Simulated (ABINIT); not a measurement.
# AlAs (F-43m) in ABINIT: further runs

One crystal, AlAs, is run at these levels: PBE, LDA; tasks: single point, relaxation of cell and atoms.

Everything below comes from runs of ABINIT 10.8.3 (patched build). Logs are shortened: lines on timing, memory, paths and dates and some standing lists are left out, and cuts for length are marked. The log counts tension as positive stress, the text compression.

### Step 1. The structure

The structure is cubic, space group F-43m (No. 216). Conventional cell: a = 5.661 Å, b = 5.661 Å, c = 5.661 Å, α = 90.00°, β = 90.00°, γ = 90.00°. As (site symmetry -43m) is surrounded by 4 Al at 2.45 Å. Al (site symmetry -43m) has 4 As at 2.45 Å as nearest neighbours.

### Step 2. Single point, PBE (cell relaxed)

The input, run.abi:

```
pp_dirpath "./"
pseudos "As.upf, Al.upf"

acell 4.0505346522 4.0505346522 4.0505346522 Angstrom
rprim
     0.0000000000     0.7071067812     0.7071067812
     0.7071067812     0.0000000000     0.7071067812
     0.7071067812     0.7071067812     0.0000000000
ntypat 2
znucl 33 13
natom 2
typat 1 2
xred
     0.7500000000     0.7500000000     0.7500000000
     0.0000000000     0.0000000000     0.0000000000
chkprim 0
chksymtnons 0
tolsym 1.0e-6

ecut 42.0

kptopt 1
ngkpt 6 6 6
nshiftk 1
shiftk 0.0 0.0 0.0

ixc 11

nband 13
occopt 3
tsmear 0.00183747

nstep 100
tolvrs 1.0e-10

iomode 3
prtwf 0
prteig 0
prtebands 0
enunit 2
prtvol 2
prtden 1
prtvha 1
prtvclmb 1
prtpot 1
prtelf 1
```

Potentials or basis: PseudoDojo NC SR PBE v0.4.1 standard.

The run is started by

```
$ abinit run.abi > log 2>&1
```

run.abo:

```text
.Version 10.8.3 of ABINIT
 Symmetries : space group F-4 3 m (#216); Bravais cF (face-center cubic)
================================================================================
 Values of the parameters that define the memory need of the present run
     intxc =       0    ionmov =       0      iscf =       7    lmnmax =       6
     lnmax =       6     mgfft =      48  mpssoang =       3    mqgrid =    3001
     natom =       2  nloc_mem =       1    nspden =       1   nspinor =       1
    nsppol =       1      nsym =      24    n1xccc =    2501    ntypat =       2
    occopt =       3   xclevel =       2
       mpw =        4139          nfft =      110592          nkpt =          16
================================================================================
================================================================================

--------------------------------------------------------------------------------
------------- Echo of variables that govern the present computation ------------
--------------------------------------------------------------------------------
 -outvars: echo values of preprocessed input variables --------
            acell      7.6544011562E+00  7.6544011562E+00  7.6544011562E+00 Bohr
              amu      7.49215900E+01  2.69815390E+01
          chkprim           0
      chksymtnons           0
             ecut      4.20000000E+01 Hartree
           enunit           2
              ixc          11
         kptrlatt        6    0    0      0    6    0      0    0    6
          kptrlen      4.59264069E+01
            natom           2
            nband          13
            ngfft          48      48      48
             nkpt          16
            nstep         100
             nsym          24
           ntypat           2
           occopt           3
        prtebands           0
           prteig           0
           prtelf           1
           prtpot           1
         prtvclmb           1
           prtvha           1
           prtvol           2
            prtwf           0
            rprim      0.0000000000E+00  7.0710678120E-01  7.0710678120E-01
                       7.0710678120E-01  0.0000000000E+00  7.0710678120E-01
                       7.0710678120E-01  7.0710678120E-01  0.0000000000E+00
          spgroup         216
           tolsym      1.00000000E-06
           tolvrs      1.00000000E-10
           tsmear      1.83747000E-03 Hartree
            typat      1  2
           xangst      4.2962407801E+00  4.2962407801E+00  4.2962407801E+00
                       0.0000000000E+00  0.0000000000E+00  0.0000000000E+00
            xcart      8.1187184453E+00  8.1187184453E+00  8.1187184453E+00
                       0.0000000000E+00  0.0000000000E+00  0.0000000000E+00
             xred      7.5000000000E-01  7.5000000000E-01  7.5000000000E-01
                       0.0000000000E+00  0.0000000000E+00  0.0000000000E+00
            znucl       33.00000   13.00000

================================================================================

 chkinp: Checking input parameters for consistency.

================================================================================
== DATASET  1 ==================================================================

--- !DatasetInfo
iteration_state: {dtset: 1, }
dimensions: {natom: 2, nkpt: 16, mband: 13, nsppol: 1, nspinor: 1, nspden: 1, mpw: 4139, }
cutoff_energies: {ecut:  42.0, pawecutdg:  -1.0, }
electrons: {nelect:   1.80000000E+01, charge:   0.00000000E+00, occopt:   3.00000000E+00, tsmear:   1.83747000E-03, }
meta: {optdriver: 0, ionmov: 0, optcell: 0, iscf: 7, paral_kgb: 0, }
...

 Exchange-correlation functional for the present dataset will be:
  GGA: Perdew-Burke-Ernzerhof functional - ixc=11
  J.P.Perdew, K.Burke, M.Ernzerhof, PRL 77, 3865 (1996)

 Real(R)+Recip(G) space primitive vectors, cartesian coordinates (Bohr,Bohr^-1):
 R(1)=  0.0000000  5.4124790  5.4124790  G(1)= -0.0923791  0.0923791  0.0923791
 R(2)=  5.4124790  0.0000000  5.4124790  G(2)=  0.0923791 -0.0923791  0.0923791
 R(3)=  5.4124790  5.4124790  0.0000000  G(3)=  0.0923791  0.0923791 -0.0923791
 Unit cell volume ucvol=  3.1711637E+02 bohr^3
 Angles (23,13,12)=  6.00000000E+01  6.00000000E+01  6.00000000E+01 degrees

 getcut: wavevector=  0.0000  0.0000  0.0000  ngfft=  48  48  48
         ecut(hartree)=     42.000   => boxcut(ratio)=   2.14951

--- Pseudopotential description ------------------------------------------------
- pspini: atom type   1  psp file is ./As.upf
12 -101130 2 -1 1358                          pspcod,pspxc,lmax,lloc,mmax
     nproj     2     2     2

- pspini: atom type   2  psp file is ./Al.upf
12 -101130 2 -1 1876                          pspcod,pspxc,lmax,lloc,mmax
     nproj     2     2     2

   5.93826316E+02                                ecore*ucvol(ha*bohr**3)
--------------------------------------------------------------------------------

================================================================================

[... 121 lines left out ...]
  -0.3333  0.3333  0.1667    1  1.64836E-07 kpt; spin; max resid(k); each band:
  1.27E-18 1.98E-18 2.12E-19 5.56E-19 5.36E-19 5.34E-18 5.06E-17 5.93E-17
  6.20E-17 2.62E-16 3.59E-16 4.94E-11 1.65E-07
  -0.3333  0.5000  0.1667    1  2.04740E-14 kpt; spin; max resid(k); each band:
  1.60E-18 1.64E-18 1.66E-19 6.40E-19 4.85E-19 6.35E-18 3.89E-18 1.19E-17
  1.35E-16 1.58E-16 2.44E-17 6.12E-16 2.05E-14
 reduced coordinates (array xred) for    2 atoms
       0.750000000000      0.750000000000      0.750000000000
       0.000000000000      0.000000000000      0.000000000000
 rms dE/dt=  7.6160E-28; max dE/dt=  1.0771E-27; dE/dt below (all hartree)
    1      -0.000000000000     -0.000000000000      0.000000000000
    2       0.000000000000      0.000000000000      0.000000000000

 cartesian coordinates (angstrom) at end:
    1      4.29624078008431     4.29624078008430     4.29624078008430
    2      0.00000000000000     0.00000000000000     0.00000000000000

 cartesian forces (hartree/bohr) at end:
    1     -0.00000000000000    -0.00000000000000     0.00000000000000
    2      0.00000000000000     0.00000000000000    -0.00000000000000
 frms,max,avg= 9.5261766E-29 1.4924650E-28   0.000E+00  0.000E+00  0.000E+00 h/b

 cartesian forces (eV/Angstrom) at end:
    1     -0.00000000000000    -0.00000000000000     0.00000000000000
    2      0.00000000000000     0.00000000000000    -0.00000000000000
 frms,max,avg= 4.8985570E-27 7.6745638E-27   0.000E+00  0.000E+00  0.000E+00 e/A
 length scales=  7.654401156157  7.654401156157  7.654401156157 bohr
              =  4.050534652200  4.050534652200  4.050534652200 angstroms
 Fermi (or HOMO) energy (hartree) =   0.14833   Average Vxc (hartree)=  -0.33627
 Eigenvalues (hartree) for nkpt=  16  k points:
 kpt#   1, nband= 13, wtk=  0.00463, kpt=  0.0000  0.0000  0.0000 (reduced coord)
  -1.14516   -1.14516   -1.14516   -1.14481   -1.14481   -0.30820    0.12081    0.12081
   0.12081    0.18578    0.27636    0.27636    0.27636
      occupation numbers for kpt#   1
   2.00000    2.00000    2.00000    2.00000    2.00000    2.00000    2.00000    2.00000
   2.00000    0.00000    0.00000    0.00000    0.00000
 kpt#   2, nband= 13, wtk=  0.03704, kpt=  0.1667  0.0000  0.0000 (reduced coord)
  -1.14516   -1.14516   -1.14516   -1.14481   -1.14481   -0.29882    0.04448    0.11148
   0.11148    0.21763    0.29193    0.29193    0.30602
      occupation numbers for kpt#   2
   2.00000    2.00000    2.00000    2.00000    2.00000    2.00000    2.00000    2.00000
   2.00000    0.00000    0.00000    0.00000    0.00000
 kpt#   3, nband= 13, wtk=  0.03704, kpt=  0.3333  0.0000  0.0000 (reduced coord)
  -1.14516   -1.14514   -1.14514   -1.14480   -1.14480   -0.27526   -0.04037    0.09721
   0.09721    0.20278    0.29795    0.29795    0.39000
      occupation numbers for kpt#   3
   2.00000    2.00000    2.00000    2.00000    2.00000    2.00000    2.00000    2.00000
[... 64 lines left out ...]
      occupation numbers for kpt#  14
   2.00000    2.00000    2.00000    2.00000    2.00000    2.00000    2.00000    2.00000
   2.00000    0.00000    0.00000    0.00000    0.00000
 kpt#  15, nband= 13, wtk=  0.11111, kpt= -0.3333  0.3333  0.1667 (reduced coord)
  -1.14515   -1.14514   -1.14511   -1.14481   -1.14479   -0.24489   -0.06328    0.00871
   0.04938    0.26406    0.28636    0.36150    0.38955
      occupation numbers for kpt#  15
   2.00000    2.00000    2.00000    2.00000    2.00000    2.00000    2.00000    2.00000
   2.00000    0.00000    0.00000    0.00000    0.00000
 kpt#  16, nband= 13, wtk=  0.05556, kpt= -0.3333  0.5000  0.1667 (reduced coord)
  -1.14517   -1.14512   -1.14510   -1.14482   -1.14479   -0.23941   -0.06604    0.01737
   0.02608    0.23742    0.26971    0.37717    0.40274
      occupation numbers for kpt#  16
   2.00000    2.00000    2.00000    2.00000    2.00000    2.00000    2.00000    2.00000
   2.00000    0.00000    0.00000    0.00000    0.00000
 Fermi (or HOMO) energy (eV) =   4.03614   Average Vxc (eV)=  -9.15026
 Eigenvalues (   eV  ) for nkpt=  16  k points:
 kpt#   1, nband= 13, wtk=  0.00463, kpt=  0.0000  0.0000  0.0000 (reduced coord)
 -31.16150  -31.16150  -31.16150  -31.15182  -31.15182   -8.38668    3.28739    3.28739
   3.28739    5.05525    7.52002    7.52002    7.52002
 kpt#   2, nband= 13, wtk=  0.03704, kpt=  0.1667  0.0000  0.0000 (reduced coord)
 -31.16143  -31.16130  -31.16130  -31.15179  -31.15179   -8.13137    1.21044    3.03356
   3.03356    5.92207    7.94384    7.94384    8.32712
 kpt#   3, nband= 13, wtk=  0.03704, kpt=  0.3333  0.0000  0.0000 (reduced coord)
 -31.16129  -31.16091  -31.16091  -31.15171  -31.15171   -7.49022   -1.09856    2.64515
   2.64515    5.51789    8.10757    8.10757   10.61254
 kpt#   4, nband= 13, wtk=  0.01852, kpt=  0.5000  0.0000  0.0000 (reduced coord)
 -31.16122  -31.16072  -31.16072  -31.15166  -31.15166   -7.05052   -2.12586    2.48784
   2.48784    5.29796    7.94581    7.94581   10.97576
 kpt#   5, nband= 13, wtk=  0.02778, kpt=  0.1667  0.1667  0.0000 (reduced coord)
 -31.16167  -31.16110  -31.16110  -31.15193  -31.15163   -8.04509    1.27241    2.53620
   2.53620    6.54253    6.99020    8.80283    8.80283
 kpt#   6, nband= 13, wtk=  0.11111, kpt=  0.3333  0.1667  0.0000 (reduced coord)
 -31.16161  -31.16076  -31.16070  -31.15196  -31.15150   -7.52135   -0.49239    1.90447
[... 16 lines left out ...]
 kpt#  12, nband= 13, wtk=  0.05556, kpt= -0.3333  0.3333  0.0000 (reduced coord)
 -31.16133  -31.16050  -31.16027  -31.15190  -31.15146   -6.66418   -1.66230   -0.08869
   1.80759    5.88285    9.49571   10.46458   10.70146
 kpt#  13, nband= 13, wtk=  0.01389, kpt=  0.5000  0.5000  0.0000 (reduced coord)
 -31.16216  -31.15987  -31.15987  -31.15228  -31.15107   -6.53581   -2.01724    1.19335
   1.19335    4.78308    5.58409   13.33735   13.33735
 kpt#  14, nband= 13, wtk=  0.11111, kpt=  0.5000  0.3333  0.1667 (reduced coord)
 -31.16150  -31.16061  -31.16030  -31.15197  -31.15142   -6.99663   -1.26527    0.67345
   1.70522    6.93464    7.70486    8.39174   11.04370
 kpt#  15, nband= 13, wtk=  0.11111, kpt= -0.3333  0.3333  0.1667 (reduced coord)
 -31.16118  -31.16080  -31.16010  -31.15190  -31.15145   -6.66384   -1.72198    0.23692
   1.34373    7.18547    7.79237    9.83683   10.60020
 kpt#  16, nband= 13, wtk=  0.05556, kpt= -0.3333  0.5000  0.1667 (reduced coord)
 -31.16162  -31.16042  -31.15987  -31.15208  -31.15127   -6.51472   -1.79706    0.47258
   0.70957    6.46064    7.33905   10.26326   10.95907
 Total charge density [el/Bohr^3]
)     Maximum=    2.4067E+00  at reduced coord.    0.7292    0.7292    0.8542
)Next maximum=    2.4067E+00  at reduced coord.    0.6875    0.7292    0.8542
)     Minimum=    1.6105E-04  at reduced coord.    0.7500    0.7500    0.7500
)Next minimum=    1.5974E-03  at reduced coord.    0.0000    0.0000    0.0000
   Integrated=    1.8000E+01

--- !EnergyTerms
iteration_state     : {dtset: 1, }
comment             : Components of total free energy in Hartree
kinetic             :  7.69843327757177E+01
hartree             :  3.78584829809468E+01
xc                  : -2.48372645207408E+01
Ewald energy        : -5.28885179211599E+01
psp_core            :  1.87258172199074E+00
local_psp           : -9.55397375121101E+01
non_local_psp       : -5.18697830248438E+01
internal            : -1.08419905500199E+02
'-kT*entropy'       : -5.34003100777729E-10
total_energy        : -1.08419905500733E+02
total_energy_eV     : -2.95025592533321E+03
band_energy         : -1.18299089157113E+01
...

 Cartesian components of stress tensor (hartree/bohr^3)
  sigma(1 1)=  7.46041905E-08  sigma(3 2)=  0.00000000E+00
  sigma(2 2)=  7.46041905E-08  sigma(3 1)=  0.00000000E+00
  sigma(3 3)=  7.46041905E-08  sigma(2 1)=  0.00000000E+00

-Cartesian components of stress tensor (GPa)         [Pressure= -2.1949E-03 GPa]
- sigma(1 1)=  2.19493106E-03  sigma(3 2)=  0.00000000E+00
- sigma(2 2)=  2.19493106E-03  sigma(3 1)=  0.00000000E+00
- sigma(3 3)=  2.19493106E-03  sigma(2 1)=  0.00000000E+00

== END DATASET(S) ==============================================================
================================================================================

 -outvars: echo values of variables after computation  --------
            acell      7.6544011562E+00  7.6544011562E+00  7.6544011562E+00 Bohr
           etotal     -1.0841990550E+02
            fcart     -4.9748834892E-29 -4.9748834892E-29  1.4924650468E-28
                       4.9748834892E-29  4.9748834892E-29 -1.4924650468E-28
            rprim      0.0000000000E+00  7.0710678120E-01  7.0710678120E-01
                       7.0710678120E-01  0.0000000000E+00  7.0710678120E-01
                       7.0710678120E-01  7.0710678120E-01  0.0000000000E+00
           strten      7.4604190507E-08  7.4604190508E-08  7.4604190507E-08
                       0.0000000000E+00  0.0000000000E+00  0.0000000000E+00
           xangst      4.2962407801E+00  4.2962407801E+00  4.2962407801E+00
                       0.0000000000E+00  0.0000000000E+00  0.0000000000E+00
             xred      7.5000000000E-01  7.5000000000E-01  7.5000000000E-01
                       0.0000000000E+00  0.0000000000E+00  0.0000000000E+00
 Calculation completed.
```

Wall time 60 s (1 thread of Intel Xeon at 2.70GHz, shared host); peak memory 0.1 GiB.

What came out:

```
Free energy                                           : -2950.2559 eV
Pressure                                              : 0.0 GPa
Band gap on the k mesh                                : 1.50 eV, indirect (least direct gap 1.77 eV)
Valence electrons inside the program's atomic spheres : As 12.44; Al 0.89
```

Levels at points of the mesh, in eV from the valence-band top:
```
           k point  band 7  band 8  band 9  band 10  band 11  band 12
(0.00, 0.00, 0.00)    0.00    0.00    0.00     1.77     4.23     4.23
(0.50, 0.00, 0.00)   -5.41   -0.80   -0.80     2.01     4.66     4.66
(0.50, 0.50, 0.00)   -5.30   -2.09   -2.09     1.50     2.30    10.05
```

A k mesh can miss the band edges.

[end of part 1 of 3]
